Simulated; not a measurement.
A first try at a projected density of states of SnS, space group Fm-3m, using the program through its Python package.

`pdos.py`:
```python
import dft
import matplotlib.pyplot as plt
import numpy as np
from pymatgen.core import Lattice, Structure
from pymatgen.io.ase import AseAtomsAdaptor


def main() -> None:
    pmg_structure = Structure(
        Lattice([(0.0, 2.9, 2.9), (2.9, 0.0, 2.9), (2.9, 2.9, 0.0)]),
        ["Sn", "S"],
        [
            (0.5, 0.5, 0.5),
            (0.0, 0.0, 0.0),
        ],
    )
    crystal = dft.Crystal.from_ase(AseAtomsAdaptor.get_atoms(pmg_structure))

    calculation = (
        crystal.calculation()
        .functional("pbesol")
        .basis(19 * dft.Ha)
        .kpoints(6, 6, 6, center="gamma")
        .occupations("fixed")
        .scf(extra_bands=10)
        .density_of_states(projected=True, method="smearing", broadening_width=0.15, energy_step=0.1)
    )
    outcome = calculation.run(threads=1, backend="cpu")
    summary = outcome.report

    dos = outcome.density_of_states
    energy = np.asarray(dos.energies_ev) - dos.fermi_ev
    curves = {}
    for site in outcome.projected_density_of_states().sites:
        for shell in site.shells:
            weight = sum(np.sum(curve.g_bin_mean_per_ev, axis=0) for curve in shell.curves)
            name = f"{site.species} {shell.label}"
            curves[name] = curves.get(name, 0) + weight

    window = (energy > -10) & (energy < 4)
    fig, ax = plt.subplots(figsize=(5.5, 3.5))
    for name, g in curves.items():
        if g[window].max() > 0.05:
            ax.plot(energy[window], g[window], label=name, lw=1)
            print(f"{name:8s} peak {g[window].max():7.3f} states/eV at {energy[window][g[window].argmax()]:6.2f} eV")
    ax.set(xlabel="E - E_F (eV)", ylabel="states/eV")
    ax.legend(fontsize=7)
    fig.tight_layout()
    fig.savefig("pdos.png", dpi=100)


if __name__ == "__main__":
    main()
```

```console
$ python pdos.py
Traceback (most recent call last):
  File "pdos.py", line 53, in <module>
    main()
    ~~~~^^
  File "pdos.py", line 32, in main
    energy = np.asarray(dos.energies_ev) - dos.fermi_ev
                        ^^^^^^^^^^^^^^^
AttributeError: 'builtin_function_or_method' object has no attribute 'energies_ev'
$ echo $?
1
```

Find the fault and give the corrected script.

The fault: a method is named but not called. The correction:

```diff
--- before
+++ after
@@ -30,3 +30,3 @@
 
-    dos = outcome.density_of_states
+    dos = outcome.density_of_states()
     energy = np.asarray(dos.energies_ev) - dos.fermi_ev
```

The mended script runs so:

```console
$ python pdos.py
Sn 5S    peak   1.098 states/eV at  -6.86 eV
Sn 5P    peak   2.181 states/eV at   3.54 eV
S 3S     peak   0.238 states/eV at   1.54 eV
S 3P     peak   2.138 states/eV at  -3.06 eV
```

Reading the output:
- Semilocal gaps usually lie well under measured ones.
- Peaks are the largest values inside the energy window taken; deeper bands lie outside it.
- The crystal has a gap of about 0.71 eV on the mesh; density of states inside it is the tail of the broadening.
- The starting cell is as deposited in a crystallographic database; the results hold for this polymorph, which needn't be the stable one.
- Curves are summed over the cell's atoms. Only shells that the potentials hold have channels, so projections don't add up to the total, least of all where a shell is missing (p of most metals); heights and places of peaks move with the mesh.
- The density of states is complete only as far up as bands were computed.
- The whole script took 3.3 s on 1 thread of Arm Neoverse V1 (shared host), peak memory 0.44 GiB.
